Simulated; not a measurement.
## Two states of TiFe$_{2}$O$_{4}$

```
CELL_PARAMETERS angstrom
0.00000 4.27059 4.27059
4.27059 0.00000 4.27059
4.27059 4.27059 0.00000
ATOMIC_POSITIONS crystal
Ti 0.12500 0.12500 0.12500
Ti 0.87500 0.87500 0.87500
Fe 0.50000 0.50000 0.50000
Fe 0.00000 0.50000 0.50000
Fe 0.50000 0.50000 0.00000
Fe 0.50000 0.00000 0.50000
O 0.26020 0.26020 0.26020
O 0.28060 0.73980 0.73980
O 0.26020 0.26020 0.71940
O 0.73980 0.28060 0.73980
O 0.71940 0.26020 0.26020
O 0.73980 0.73980 0.73980
O 0.26020 0.71940 0.26020
O 0.73980 0.73980 0.28060
```

The numbers come from plane-wave PAW DFT: PBE, with U_eff = 1.23 eV on Fe d, U_eff = 1.94 eV on Ti d (all-electron-ortho-atomic projectors), 420 eV, 5×5×5 Γ-centred k points, fermi-dirac occupations (width 0.1 eV). Nothing was relaxed.

State A: Fe3 up, Fe4 down, Fe5 down, Fe6 down (collinear spin). State B: Fe3 up, Fe4 up, Fe5 up, Fe6 up (collinear spin).

Problem. Which state is lower, and how do they differ?

Solution. State B is lower by 3.8 meV an atom at zero smearing.

| state | free energy (meV/atom) | largest moment in a small sphere (μB) | net moment (μB/cell) | gap on mesh (eV) | pressure (GPa) | largest force (eV/Å) |
| --- | --- | --- | --- | --- | --- | --- |
| A | 4.1 | 3.30 | 8.06 | 0.48 | -0.7 | 3.37 |
| B | 0.0 | 3.33 | 16.05 | 0.32 | -0.9 | 3.17 |

Origin: a database entry at a rescaled volume. Caveats: the state breaks the symmetry of the cell; forces this large suggest misplaced atoms in the database entry; atoms or cell far from equilibrium; gaps of Fe, Co and Ni magnets come out low on these datasets; an odd or shifted mesh can miss the band edges, so this level's true gap may be smaller.

Cost: of two timed runs behind this (inputs of 14 atoms), the shorter took 4.8 min of wall time and the longer 6.2 min, on 2 threads (processor not recorded). The program was a development build.
